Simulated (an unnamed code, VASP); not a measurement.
# CdTe (F-43m) in two plane-wave programs

Aim: how closely do two programs agree when they are given the same cell, functional and k mesh? The cell is taken from a series of runs on this material, whose earlier steps may have relaxed, scaled, displaced or heated it; both programs get it as it stands.

Method: plane waves, with VASP 6.6.1 beside it; PBEsol, in the unnamed code.

## (1) Set-up

It takes space group F-43m (No. 216, cubic). Conventional cell: a = 6.564 Å, b = 6.564 Å, c = 6.564 Å, α = 90.00°, β = 90.00°, γ = 90.00°. Cd has 4 Te at 2.84 Å nearest. Te has 4 Cd at 2.84 Å nearest. Farther neighbours and most contacts between anions are not listed.

## (2) VASP: relaxation of cell and atoms, PBEsol

The relaxed volume is the usual yardstick between codes: in a stiff, nearly cubic crystal its relative difference is about their pressure difference at one cell divided by the bulk modulus.

Lines of VASP's logs that name or quote its potential files are left out.

The input, INCAR:

```
SYSTEM = CdTe
PREC = Accurate
ENCUT = 600
EDIFF = 1E-6
ISMEAR = -1
SIGMA = 0.01
LREAL = .FALSE.
LASPH = .TRUE.
NELM = 60
ALGO = Normal
ISIF = 3
LWAVE = .FALSE.
LCHARG = .FALSE.
GGA = PS
IBRION = 2
NSW = 80
EDIFFG = -0.01
```

The input, POSCAR:

```
CdTe
1.0
    0.0000000000      3.2821136000      3.2821136000
    3.2821136000      0.0000000000      3.2821136000
    3.2821136000      3.2821136000      0.0000000000
Cd Te
1 1
Direct
    0.0000000000      0.0000000000      0.0000000000
    0.7500000000      0.7500000000      0.7500000000
```

The input, KPOINTS:

```
regular mesh
0
G
  7 7 7
  0 0 0
```

The projector-augmented-wave data sets are Cd and Te (PBE family, release 64).

Started as:

```bash
$ mpirun -np 1 vasp_std > vasp.out
```

Numbers of over 12 decimals in the logs are rounded to 6 here.

Output:

```text
[banner, memory and clock lines left out]
POSCAR found type information on POSCAR CdTe
 POSCAR found :  2 types and       2 ions
|                                                                             |
|                                                                             |
|     You enforced a specific xc type in the INCAR file but a different       |
|     [... a line on the potential file left out ...]
|     I HOPE YOU KNOW WHAT YOU ARE DOING!                                     |
|                                                                             |

 LDA part: xc-table for (Slater+PW92), standard interpolation
 POSCAR, INCAR and KPOINTS ok, starting setup
 FFT: planning ... GRIDC
 FFT: planning ... GRID_SOFT
 FFT: planning ... GRID
 WAVECAR not read
 entering main loop
N       E                     dE             d eps       ncg     rms          rms(c)
DAV:   1     0.110588969246E+03    0.11059E+03   -0.89587E+03   520   0.133E+03
DAV:   2    -0.130385425448E+01   -0.11189E+03   -0.10787E+03   600   0.293E+02
DAV:   3    -0.569241362316E+01   -0.43886E+01   -0.43751E+01   620   0.592E+01
DAV:   4    -0.573696491123E+01   -0.44551E-01   -0.44548E-01   724   0.534E+00
DAV:   5    -0.573713737723E+01   -0.17247E-03   -0.17247E-03   620   0.288E-01    0.501E+00
DAV:   6    -0.549816245557E+01    0.23897E+00   -0.53919E-01   580   0.994E+00    0.426E+00
DAV:   7    -0.548097228123E+01    0.17190E-01   -0.10686E-01   590   0.246E+00    0.177E+00
DAV:   8    -0.547997321619E+01    0.99907E-03   -0.92105E-03   545   0.133E+00    0.510E-01
DAV:   9    -0.547993596501E+01    0.37251E-04   -0.81709E-04   600   0.331E-01    0.106E-01
DAV:  10    -0.547997061183E+01   -0.34647E-04   -0.11664E-04   570   0.117E-01    0.529E-02
DAV:  11    -0.547999657344E+01   -0.25962E-04   -0.45414E-05   553   0.420E-02    0.276E-02
DAV:  12    -0.547999523329E+01    0.13401E-05   -0.45746E-06   620   0.163E-02    0.150E-02
DAV:  13    -0.547999520545E+01    0.27840E-07   -0.30947E-07   325   0.432E-03
   1 F= -.54799952E+01 E0= -.54799952E+01  d E =-.548000E+01
       N       E                     dE             d eps       ncg     rms          rms(c)
DAV:   1    -0.574862732831E+01   -0.26863E+00   -0.52334E+00   575   0.296E+01    0.347E+00
DAV:   2    -0.551271205753E+01    0.23592E+00   -0.69274E-01   570   0.132E+01    0.108E+00
DAV:   3    -0.549110063015E+01    0.21611E-01   -0.55883E-02   540   0.239E+00    0.855E-01
DAV:   4    -0.548817269492E+01    0.29279E-02   -0.57885E-03   560   0.642E-01    0.183E-01
DAV:   5    -0.548804955252E+01    0.12314E-03   -0.52570E-04   563   0.301E-01    0.137E-01
DAV:   6    -0.548807033958E+01   -0.20787E-04   -0.19560E-04   560   0.151E-01    0.459E-02
DAV:   7    -0.548806412450E+01    0.62151E-05   -0.10862E-05   555   0.376E-02    0.116E-02
DAV:   8    -0.548806554226E+01   -0.14178E-05   -0.26001E-06   564   0.130E-02    0.193E-03
DAV:   9    -0.548806560831E+01   -0.66054E-07   -0.13185E-07   290   0.527E-03
   2 F= -.54880656E+01 E0= -.54880656E+01  d E =-.807040E-02
       N       E                     dE             d eps       ncg     rms          rms(c)
DAV:   1    -0.549722358523E+01   -0.91580E-02   -0.17946E-01   575   0.563E+00    0.699E-01
DAV:   2    -0.548947768063E+01    0.77459E-02   -0.20960E-02   555   0.232E+00    0.230E-01
DAV:   3    -0.548866755974E+01    0.81012E-03   -0.20124E-03   560   0.493E-01    0.192E-01
DAV:   4    -0.548853892357E+01    0.12864E-03   -0.21544E-04   550   0.124E-01    0.360E-02
DAV:   5    -0.548853050877E+01    0.84148E-05   -0.24337E-05   570   0.659E-02    0.254E-02
DAV:   6    -0.548852990618E+01    0.60259E-06   -0.58869E-06   540   0.257E-02
   3 F= -.54885299E+01 E0= -.54885299E+01  d E =-.853470E-02
[... lines that VASP prints between these steps are left out, but for these:]
 reached required accuracy - stopping structural energy minimisation
```

From OUTCAR (step 2):

```text
 ion  position               nearest neighbor table
   1  0.000  0.000  0.000-   2 2.84   2 2.84   2 2.84   2 2.84
   2  0.750  0.750  0.750-   1 2.84   1 2.84   1 2.84   1 2.84

----------------------------------------------------------------------------------------

  volume of cell :      70.7116

  direct lattice vectors                    reciprocal lattice vectors
     0.000000000  3.282113600  3.282113600    -0.152340857  0.152340857  0.152340857
     3.282113600  0.000000000  3.282113600     0.152340857 -0.152340857  0.152340857
     3.282113600  3.282113600  0.000000000     0.152340857  0.152340857 -0.152340857

 Following reciprocal coordinates:
            Coordinates               Weight
  0.000000  0.000000  0.000000      1.000000
  0.142857  0.000000  0.000000      8.000000
  0.285714  0.000000  0.000000      8.000000
  0.428571  0.000000  0.000000      8.000000
  0.142857  0.142857  0.000000      6.000000
  0.285714  0.142857  0.000000     24.000000
  0.428571  0.142857  0.000000     24.000000
 -0.428571  0.142857  0.000000     24.000000
 -0.285714  0.142857  0.000000     24.000000
 -0.142857  0.142857  0.000000     12.000000
  0.285714  0.285714  0.000000      6.000000
  0.428571  0.285714  0.000000     24.000000
 -0.428571  0.285714  0.000000     24.000000
 -0.285714  0.285714  0.000000     12.000000
  0.428571  0.428571  0.000000      6.000000
 -0.428571  0.428571  0.000000     12.000000
  0.428571  0.285714  0.142857     24.000000
 -0.428571  0.285714  0.142857     48.000000
 -0.428571  0.428571  0.142857     24.000000
 -0.285714  0.428571  0.142857     24.000000
   k-points           NKPTS =     20   k-points in BZ     NKDIM =     20   number of bands    NBANDS=     13
   number of dos      NEDOS =    301   number of ions     NIONS =      2
   total plane-waves  NPLWV =  64000
   dimension x,y,z NGX =    40 NGY =   40 NGZ =   40
   dimension x,y,z NGXF=    80 NGYF=   80 NGZF=   80
   ions per type =               1   1
[...]
2      -6.0353      2.00000
      3      -6.0260      2.00000
      4      -5.8999      2.00000
      5      -5.8144      2.00000
      6      -5.8126      2.00000
      7      -0.5869      2.00000
      8       1.2847      2.00000
      9       1.3053      2.00000
     10       4.8072      0.00000
     11       6.0690      0.00000
     12       7.7506      0.00000
     13       7.9647      0.00000

 k-point     7 :       0.4286    0.1429    0.0000
  band No.  band energies     occupation
      1      -8.6393      2.00000
      2      -6.0166      2.00000
      3      -6.0049      2.00000
      4      -5.8453      2.00000
      5      -5.8118      2.00000
      6      -5.5785      2.00000
      7      -1.7869      2.00000
      8       0.8252      2.00000
      9       1.1185      2.00000
     10       4.7344      0.00000
     11       6.7434      0.00000
     12       7.9596      0.00000
     13       8.2121      0.00000

 k-point     8 :      -0.4286    0.1429    0.0000
  band No.  band energies     occupation
      1      -8.5955      2.00000
      2      -6.0100      2.00000
      3      -6.0046      2.00000
      4      -5.8277      2.00000
      5      -5.8191      2.00000
      6      -5.4471      2.00000
      7      -2.1705      2.00000
      8       0.5546      2.00000
      9       1.2139      2.00000
     10       4.6956      0.00000
     11       6.8981      0.00000
     12       7.7308      0.00000
     13       9.1516      0.00000

 k-point     9 :      -0.2857    0.1429    0.0000
  band No.  band energies     occupation
      1      -8.6835      2.00000
      2      -6.0242      2.00000
      3      -6.0170      2.00000
      4      -5.8317      2.00000
      5      -5.8284      2.00000
      6      -5.6690      2.00000
      7      -1.4371      2.00000
      8       0.6285      2.00000
      9       1.5415      2.00000
     10       4.7672      0.00000
     11       7.1318      0.00000
     12       7.5133      0.00000
     13       7.9157      0.00000

------------------------ aborting loop because EDIFF is reached ----------------------------------------

  FORCE on cell =-STRESS in cart. coord.  units (eV):
  Direction    XX          YY          ZZ          XY          YZ          ZX
  --------------------------------------------------------------------------------------
  augment     6.25300     6.25300     6.25300    -0.00000    -0.00000    -0.00000
  -------------------------------------------------------------------------------------
  Total        0.0177058      0.0177058      0.0177058     -0.0000000      0.0000000      0.0000000
  in kB        0.4140331      0.4140331      0.4140331     -0.0000000      0.0000000      0.0000000
  external PRESSURE =       0.4140331 kB  Pullay stress =       0.0000000 kB

 VOLUME and BASIS-vectors are now :
 -----------------------------------------------------------------------------
  energy-cutoff  :      600.00
  volume of cell :       68.52
      direct lattice vectors                 reciprocal lattice vectors
    -0.000000000  3.247786067  3.247786067    -0.153951027  0.153951027  0.153951027
     3.247786067 -0.000000000  3.247786067     0.153951027 -0.153951027  0.153951027
     3.247786067  3.247786067 -0.000000000     0.153951027  0.153951027 -0.153951027

 POSITION                                       TOTAL-FORCE (eV/Angst)
 -----------------------------------------------------------------------------------
      0.00000      0.00000      0.00000        -0.000000     -0.000000     -0.000000
      4.87168      4.87168      4.87168         0.000000      0.000000      0.000000
 -----------------------------------------------------------------------------------
    total drift:                                0.000000      0.000000      0.000000

  FREE ENERGIE OF THE ION-ELECTRON SYSTEM (eV)
  ---------------------------------------------------
  free  energy   TOTEN  =        -5.4885299062 eV

  energy  without entropy=       -5.4885299062  energy(sigma->0) =       -5.48852991

 reached required accuracy - stopping structural energy minimisation

[... 11 further parts left out ...]
```

CONTCAR:

```
CdTe
   1.00000000000000
    -0.0000000000000000    3.2477860669306207    3.2477860669306207
     3.2477860669306207   -0.0000000000000000    3.2477860669306207
     3.2477860669306207    3.2477860669306207   -0.0000000000000000
  Cd              Te
     1     1
Direct
     0.0000000000000000    0.0000000000000000    0.0000000000000000
     0.7500000000000000    0.7500000000000000    0.7500000000000000
```

## (3) the unnamed code: relaxation of cell and atoms, PBEsol

The unnamed code runs on its default PAW (the set named soft_2) files.

The same cell, functional, mesh and smearing now go to the unnamed code.

The input, input.yaml:

```yaml
crystal:
  lattice:
    - [0.0, 3.2821136, 3.2821136]
    - [3.2821136, 0.0, 3.2821136]
    - [3.2821136, 3.2821136, 0.0]
  atoms:
    - { symbol: Cd, position: [0.0, 0.0, 0.0] }
    - { symbol: Te, position: [0.75, 0.75, 0.75] }
basis:
  ecutwfc: 420
  xc_grid: 2
hamiltonian:
  xc: pbesol
kpoints:
  mp_grid: { grid: [7, 7, 7] }
scf:
  occupations: { method: fermi_dirac, width: 0.01 }
  max_iter: 150
output:
  forces: true
  stress: true
relax:
  f_tol: 0.01
  max_steps: 60
  cell: {}
checkpoint:
  write: "../pbesol.run"
  compress: false
  write_wavefunctions: false
  write_every: 100000
```

Started as:

```bash
$ dft run input.yaml --threads 1 --pin off --max-ram 2355MiB --backend cpu --events-out ev --progress --plain --runs-dir out
```

Output:

```text
Engine: dft, aarch64-unknown-linux-gnu
Pseudopotentials: kind: paw
Pseudopotential: Cd, paw, valence charge 20, recommended cutoff 420 eV (normal), Cd.paw
Pseudopotential: Te, paw, valence charge 16, recommended cutoff 420 eV (normal), Te.paw
Functional definition: PBEsol
  exchange = pbesol_x
  correlation = pbesol_c
Crystal: 2 atoms, lattice volume = 70.712 Å³
Basis set: ecut = 420 eV, 1411 PW (Γ), exchange–correlation on 64×64×64 points (8 copies of the dense FFT grid, shifted against one another)
Bands: 22, of which v1, the nominal top of the filled ones, is band 18 counted from 1 (17 counted from 0)
Symmetry: 24 space group operations
Space group: F-43m (ITA 216), of the structure as read, at distance tolerance 4.1e-5 Å
k-points: 20 of 343 (time reversal used)
Non-local potential: Cd, projectors of the file, l = 0: 3, l = 1: 2, l = 2: 2, l = 3: 1
Non-local potential: Te, projectors of the file, l = 0: 2, l = 1: 2, l = 2: 2, l = 3: 2
PAW form: soft (Blöchl's): semilocal exchange-correlation on the pseudo side does not see the compensation charge
PAW frozen core: Cd, regenerated for the run's functional, and the local potential with it (the file was generated under x = pbe(κ = 0.804, μ = 0.219515), c = pbe(β = 0.066725))
PAW frozen core: Te, regenerated for the run's functional, and the local potential with it (the file was generated under x = pbe(κ = 0.804, μ = 0.219515), c = pbe(β = 0.066725))
PAW one-centre angular grid: Cd, 590 points (default); XC on 64 Gauss nodes
PAW one-centre angular grid: Te, 590 points (default); XC on 64 Gauss nodes
Initial density: superposition of atomic densities (neutral atoms: chi_scale 0, normalization atom), corrected by the library's trained network
Initial wavefunctions: pseudopotential atomic-orbital guess
Functional: x = pbesol(κ = 0.804, μ = 0.123457), c = pbesol(β = 0.046)
SCF iter   1: F=—  HF=-15086.335509 eV  |F-HF|=—  |Δ(HF+E_count)|=         —  Δρ=3.82e-3  dr2=1.38e-2  ethr=1.77e-3  ⟨swp⟩=6.2  Hψ=2093  notcnv=0
preconditioner: auto → none  [insulator: Δε(μ)=0.517 eV  Ē_g=11.134 eV  σ=0.010 eV  W_gap=1.00  n_scr=14 (ndim 8)  ℏωp=18.7 eV  f_vac=0.200  D(μ)=0.00/eV (n_scr^D=0)  ε∞_Penn≈3.8]
SCF iter   2: F=—  HF=-15086.331224 eV  |F-HF|=—  |Δ(HF+E_count)|=   4.28e-3  Δρ=8.68e-4  dr2=2.83e-4  ethr=3.82e-5  ⟨swp⟩=3.0  Hψ=938  notcnv=0
SCF iter   3: F=—  HF=-15086.331444 eV  |F-HF|=—  |Δ(HF+E_count)|=   2.20e-4  Δρ=4.13e-4  dr2=7.29e-5  ethr=7.85e-7  ⟨swp⟩=2.1  Hψ=581  notcnv=0
SCF iter   4: F=—  HF=-15086.331505 eV  |F-HF|=—  |Δ(HF+E_count)|=   6.07e-5  Δρ=1.08e-4  dr2=9.97e-6  ethr=2.02e-7  ⟨swp⟩=2.1  Hψ=704  notcnv=0
SCF iter   5: F=—  HF=-15086.331501 eV  |F-HF|=—  |Δ(HF+E_count)|=   3.45e-6  Δρ=2.73e-5  dr2=2.69e-7  ethr=2.77e-8  ⟨swp⟩=2.2  Hψ=650  notcnv=0
SCF iter   6: F=—  HF=-15086.331502 eV  |F-HF|=—  |Δ(HF+E_count)|=   3.96e-7  Δρ=2.13e-5  dr2=1.97e-7  ethr=2.78e-10  ⟨swp⟩=5.0  Hψ=1700  notcnv=0
SCF iter   7: F=-15086.331502 eV  HF=-15086.331502 eV  |F-HF|=2.99e-8  |Δ(HF+E_count)|=   1.55e-7  Δρ=7.08e-6  dr2=2.06e-8  ethr=2.78e-10  ⟨swp⟩=2.7  Hψ=1621  notcnv=0
SCF 1 converged in 7 iterations: F = -15086.331502 eV  dr2 = 2.06e-8
  greatest PAW one-centre occupation: 1.000 electrons in one spin orbital (limit 2), on the Cd atom at site 0 (counted from 0), in its partial waves of l = 0
relax step   1: F+E_penalty+E_count = -15086.33150164 eV  Δ(F+E_penalty+E_count) = +0.000e0 eV  max|allowed force component| = 8.327e-17 eV/Å  Δτ_max = 0.0000 Å  P = -1.310 GPa  Ω = 70.712 Å³  (7 SCF iters, dr2 threshold 1.00e-7 eV, accepted)
[...]
relax step   2: F+E_penalty+E_count = -15086.34065401 eV  Δ(F+E_penalty+E_count) = -9.152e-3 eV  max|allowed force component| = 6.245e-17 eV/Å  Δτ_max = 0.0000 Å  P = +0.558 GPa  Ω = 67.433 Å³  energy of the carried Pulay correction = +5.693e-4 eV  (5 SCF iters, dr2 threshold 2.00e-7 eV, accepted)
[...]
relax step   3: F+E_penalty+E_count = -15086.34200548 eV  Δ(F+E_penalty+E_count) = -1.351e-3 eV  max|allowed force component| = 1.995e-17 eV/Å  Δτ_max = 0.0000 Å  P = -0.037 GPa  Ω = 68.380 Å³  energy of the carried Pulay correction = +4.020e-4 eV  (4 SCF iters, dr2 threshold 2.00e-7 eV, accepted)
[...]
relax step   4: F+E_penalty+E_count = -15086.34157882 eV  Δ(F+E_penalty+E_count) = +4.267e-4 eV  max|allowed force component| = 3.325e-17 eV/Å  Δτ_max = 0.0000 Å  P = -0.035 GPa  Ω = 68.380 Å³  stress off target by 3.49e-2 GPa  SCF on the basis re-selected at this cell (its energy is not comparable with the rows above)  (6 SCF iters)
basis re-selected at this cell: Δ(F+E_penalty+E_count) = +4.267e-4 eV, ΔP = +0.002 GPa vs the last step (what re-selecting the basis moved, of the pressure what is left beyond the Pulay correction that the steps carried, after the strain that the cell walked since its last selection, with what the two solves' SCF thresholds leave and, on support functions, any second-order correction that the steps lacked; it is no m [...]
SCF converged after 6 iterations
Free energy (F): -15086.341579 eV
Harris-Foulkes:  -15086.341579 eV  (|F-HF|=3.64e-12)
Internal energy: -15086.341579 eV  (E = F + TS)
E sigma→0 (E₀):  -15086.341579 eV
Fermi energy:    7.582550 eV
--- Per-component energies (eV) ---
  E_band       = -795.514224
  E_kinetic    = 685.714774
  E_local      = -5433.092428  (includes V_loc(G=0)·N_el)
  E_nonlocal   = -271.200633
  E_hartree    = 2734.239846
  E_xc         = -298.574480
  E_vxc        = -324.902465  (∫ρ·V_xc dr)
  E_paw        = -8598.922004  (= ΣΔE_a)
  E_vpaw       = -920.513035  (= ΣTr[D̂ρ^β])
  E_aug_tail   = -0.000164  (compensation charges beyond the density's cutoff)
  E_ewald      = -3905.223265
  E_core_change = 0.716775  (= ΣΔE_core)
  E_smearing   = -0.000000  (= −TS)
  E_closure    = 0.000000  (closes the sum)
  Σ components = -15086.341579   (vs F -15086.341579, Δ=0.00e0)
--- Forces (eV/Å), atoms counted from 1 ---
  atom   1  Cd    -0.00000000     0.00000000     0.00000000
  atom   2  Te    -0.00000000    -0.00000000    -0.00000000
  max |Σ_I F_I| component: 4.45e-17 eV/Å
--- Stress (GPa, compression-positive) ---
       -0.034914      -0.000000      -0.000000
       -0.000000      -0.034914       0.000000
       -0.000000       0.000000      -0.034914
  P = ⅓ Tr σ = -0.0349 GPa (-0.349 kbar)
--- Relaxed structure (3 steps of the walk, 3 accepted, 1 SCFs on fresh bases) ---
  F+E_penalty+E_count = -15086.34157882 eV   max|allowed force component| = 3.325e-17 eV/Å   (the final SCF, on the basis selected at the relaxed cell)
  cell:  # Å, volume = 68.3805 Å³
    - [0, 3.245643, 3.245643]
    - [3.245643, 0, 3.245643]
    - [3.245643, 3.245643, 0]
  atoms:
    - { symbol: Cd, position: [0, 0, 0] }
    - { symbol: Te, position: [0.750000, 0.750000, 0.750000] }
```

It took 13 s on 1 thread of Arm Neoverse V2, shared host.

The column dr2 measures how far the density is from self-consistency, as an energy; F and HF (Harris–Foulkes) agree once it is small.

## (4) Side by side

Known differences besides the potentials themselves: the data sets hold 36 valence electrons in the unnamed code (on its default PAW (the set named soft_2) files) and 18 in VASP; the cutoff is 420 eV in the unnamed code and 600 eV in VASP; the unnamed code makes its cores anew for this functional, VASP keeps those of its PBE data sets; the unnamed code adds a Pulay correction to the stress that steers its cell, VASP none. Total energies have different zeros and are not compared.

Both answers:

```csv
quantity,unnamed code,VASP,difference
volume (Å³),68.38,68.52,-0.20 %
"edge a after relaxation, in the typed setting (Å)",4.590,4.593,-0.07 %
```

## (5) Outcome

* difference in volume (relaxation of cell and atoms, PBEsol): -0.20 %

**Reading.** The difference in volume is -0.20 % (relaxation of cell and atoms, PBEsol), within the 1.2 % picked in this series as the mark of a large difference, as far as the stopping tolerances let one tell. The data sets hold unlike numbers of valence electrons (36 in the unnamed code and 18 in VASP), so part of the differences may come from the potentials. Such differences can come from data sets, numerical settings and the points named under the comparisons, not from the functional's error against experiment.

[Lines on the potential files, build, host, timing and source positions are cut from VASP's logs without a mark.]

[Logs are printed without paths, hosts, clocks, repeated set-up lines and the standing remarks that a program may print on its own settings, such as how far it seeks lower states.]

[Hosts, paths, dates, database ids (printed as entryN), source tags and the programs' standing remarks are cut or masked in the printed files.]

[VASP runs that did not converge can be left out without a line of their own.]
